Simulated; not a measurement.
# Deforming ZrRu

```xyz
2
Lattice="3.2500 0.0000 0.0000 0.0000 3.2500 0.0000 0.0000 0.0000 3.2500" Properties=species:S:1:pos:R:3 pbc="T T T"
Zr    1.6250    1.6250    1.6250
Ru    0.0000    0.0000    0.0000
```

Atoms are numbered in the order listed.

The conventional cell has a = 3.250 Å, b = 3.250 Å, c = 3.250 Å, α = 90.00°, β = 90.00°, γ = 90.00°. Zr (atom 1) is surrounded by 8 Ru at 2.81 Å. Around Ru (atom 2) lie 8 Zr at 2.81 Å.

The cell comes from COD entry 1539013, which wasn't checked; take it as a given geometry.

All numbers below come from an electronic-structure code, DFT, PBEsol, all-electron LAPW, scalar-relativistic.

Numerical set-up: a Γ-centred 13×13×13 k mesh, Fermi–Dirac smearing of 0.08 eV, basis error target 0.25 meV/atom, no spin polarisation.

The unchanged cell is at -3.16 GPa.

In a metal, stresses and small energies carry noise from the k mesh.

x, y and z are the Cartesian axes of the cell as listed; fractional coordinates follow a strain, and an engineering shear is twice the off-diagonal strain component.

**Question.** One change gave: energy change +4 meV/atom; stress change (xx, yy, zz, yz, xz, xy) 0.17, 0.17, 0.17, 1.38, 1.38, 1.38 GPa, compression positive. Which change was it?
A. equal xy, yz and zx engineering shear strains of -1 %
B. equal xy, yz and zx engineering shear strains of -2 %
C. equal xy, yz and zx engineering shear strains of +1 %
D. equal xy, yz and zx engineering shear strains of +2 %

**Answer.** B. For equal xy, yz and zx engineering shear strains of -1 %: energy change +1 meV/atom; stress change (xx, yy, zz, yz, xz, xy) 0.04, 0.04, 0.04, 0.67, 0.67, 0.67 GPa, compression positive. For equal xy, yz and zx engineering shear strains of +1 %: energy change under 1 meV/atom; stress change (xx, yy, zz, yz, xz, xy) 0.04, 0.04, 0.04, -0.63, -0.63, -0.63 GPa, compression positive. For equal xy, yz and zx engineering shear strains of +2 %: energy change +4 meV/atom; stress change (xx, yy, zz, yz, xz, xy) 0.16, 0.16, 0.16, -1.23, -1.23, -1.23 GPa, compression positive.

Time and hardware: 5 timed runs behind this (inputs of 2 atoms) took 30 s to 2.4 min of wall time each (median 97 s), on one thread of Intel Xeon 6975P-C (Granite Rapids) or Intel Xeon Platinum 8488C (Sapphire Rapids). Launch command: `dft run input.yaml --threads 1 --pin off --max-ram 3072MiB --backend cpu --events-out ev --progress --plain --runs-dir out`. The hosts were shared, so the times are rough. The program was a development build.
